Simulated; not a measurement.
# LuAs (Fm-3m): equation of state

How stiff is LuAs in PBEsol, and what volume does it want? The cell is scaled to several volumes.

Everything below comes from runs of the program. Logs are shortened: lines on timing, memory, paths and dates and some standing lists are left out, and cuts for length are marked.

**1. The crystal as given**

It takes space group Fm-3m (No. 225, cubic). Conventional cell: a = 5.676 Å, b = 5.676 Å, c = 5.676 Å, α = 90.00°, β = 90.00°, γ = 90.00°. Lu (site symmetry m-3m) has 6 As at 2.84 Å as nearest neighbours. As (site symmetry m-3m) is surrounded by 6 Lu at 2.84 Å.

The cell is a database's computed one.

**2. Equation of state, PBEsol**

Potentials or basis: all-electron LAPW, scalar-relativistic.

No new run: the results of the series are fitted here.

Results:

```
Equilibrium volume                      : 22.08 Å³/atom
Bulk modulus                            : 87 GPa
Pressure derivative of the bulk modulus : 4.0
```

Energy against volume, from the lowest point:
| volume (Å³/atom) | energy (meV/atom) |
| --- | --- |
| 21.491 | 4.28 |
| 21.948 | 0.00 |
| 22.405 | 1.00 |
| 22.863 | 6.76 |
| 23.320 | 16.83 |
| 23.777 | 30.78 |
| 24.234 | 48.21 |

Spin-orbit coupling is left out, which matters for the levels of Lu.

Time and hardware: the PBEsol equation of state behind this (2 atoms in its input) needed 1.7 min of wall time on one thread of Arm Neoverse V1. The host was shared, and the program was a development build.
